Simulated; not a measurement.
Input and command of a calculation (plane waves; scalar-relativistic PAW potentials unless the input names others):

```yaml
crystal:
  lattice:
    - [5.523491, 0.0, 0.0]
    - [0.0, 5.523491, 0.0]
    - [0.0, 0.0, 5.523491]
  atoms:
    - { symbol: K, position: [0.0, 0.0, 0.5] }
    - { symbol: K, position: [0.0, 0.5, 0.0] }
    - { symbol: K, position: [0.5, 0.0, 0.0] }
    - { symbol: Na, position: [0.5, 0.5, 0.5] }
    - { symbol: H, position: [0.0, 0.0, 0.0] }
    - { symbol: H, position: [0.5, 0.5, 0.0] }
    - { symbol: H, position: [0.5, 0.0, 0.5] }
    - { symbol: H, position: [0.0, 0.5, 0.5] }
basis:
  ecutwfc: 420
kpoints:
  mp_grid: { grid: [6, 6, 6] }
hamiltonian:
  xc: pbe
  pseudopotentials: { kind: nc }
scf:
  occupations: { method: gaussian, width: 0.02 }
  max_iter: 75
output:
  forces: true
  eigenvalues: true
  stress: true
magnetization:
  spin_polarized: true
  spin_orbit: true
```

```bash
dft run input.yaml --threads 4 --pin off --max-ram 9216MiB --backend cpu --events-out ev --progress --plain --runs-dir out
```

Task: What is wrong with this input?

Result: The program refuses it, because of spin-orbit coupling on scalar files and without noncollinear: true (magnetization: not typed → {"spin_polarized": true, "spin_orbit": true}; hamiltonian.pseudopotentials: not typed → {"kind": "nc"}). Without those keys it is accepted.

Abridged log:
```
Error: 2 input errors — fix all and re-run
  1. inconsistent input (magnetization.spin_orbit, magnetization.noncollinear): true requires noncollinear: true — spin–orbit coupling acts on 2-spinor wavefunctions; set both flags
  2. inconsistent input (magnetization.spin_orbit, hamiltonian.pseudopotentials.kind): true requires a fully-relativistic hamiltonian.pseudopotentials.kind (nc_fr or paw_fr), or kind: all_electron without datasets and paw, which then solves Dirac's equation on LAPW. paw_fr resolves this project's PAW files (source: dft) by j as it reads them
```